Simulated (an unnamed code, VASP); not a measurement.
# TaN: VASP and the unnamed code over several settings

```xyz
2
Lattice="0.0000 2.1814 2.1814 2.1814 0.0000 2.1814 2.1814 2.1814 0.0000" Properties=species:S:1:pos:R:3 pbc="T T T"
Ta    2.1814    2.1814    2.1814
N     0.0000    0.0000    0.0000
```

Change from the starting cell: volume scaled by 0.96.

Single points on this cell with VASP 6.6.1 and the unnamed code. Each row is one pair of runs. Alike in all rows: spin: off; k mesh: 10 × 10 × 10; smearing: fermi-dirac, width 0.05 eV; VASP's potentials, cutoff: VASP PAW PBE potentials, release 64 (Ta_pv, N), 520 eV.

```csv
level,"unnamed code's potentials, cutoff","gap on the k mesh at the Fermi level (eV), VASP","gap on the k mesh at the Fermi level (eV), the unnamed code","pressure (GPa), VASP","pressure (GPa), the unnamed code"
PBE,"unnamed-code PAW, 420 eV",none,none,14.1,13.1
PBE,"unnamed-code PAW earlier set, 900 eV",none,none,14.1,13.3
PBE,"JTH PAW, 1320 eV",none,none,14.1,13.1
PBE,"SPMS NC, 1034 eV",none,none,14.1,12.9
PBE,"PseudoDojo standard (PBE files), 1143 eV",none,none,14.1,12.8
PBE,"PseudoDojo stringent (PBE files), 1796 eV",none,none,14.1,12.6
PBE,"unnamed-code NC, 1240 eV",none,none,14.1,13.3
PBEsol,"unnamed-code PAW, 420 eV",none,none,4.1,3.1
```

Pressure (GPa): the two programs differ by at most 1.53.

A gap of «none» marks a metal or a gap that the smearing closes.

Caveats: the PAW data sets were made with another functional, which shifts forces and pressure a little (VASP); the pressure holds a Pulay correction of +0.5 GPa for the finite cutoff (unnamed code); the PAW data sets come from PBE, with cores solved anew for the run's functional, which leaves a small shift of forces and pressure (unnamed code).

Wall times: PBE single point in the unnamed code (7 runs), 1.5 to 4.8 s each on 1 to 2 threads; PBEsol single point in the unnamed code, 2.9 s on one thread. They ran on various Arm Neoverse and Intel Xeon processors. The times give a sense of scale, and aren't a controlled comparison. The hosts were shared, and the unnamed code was a development build.
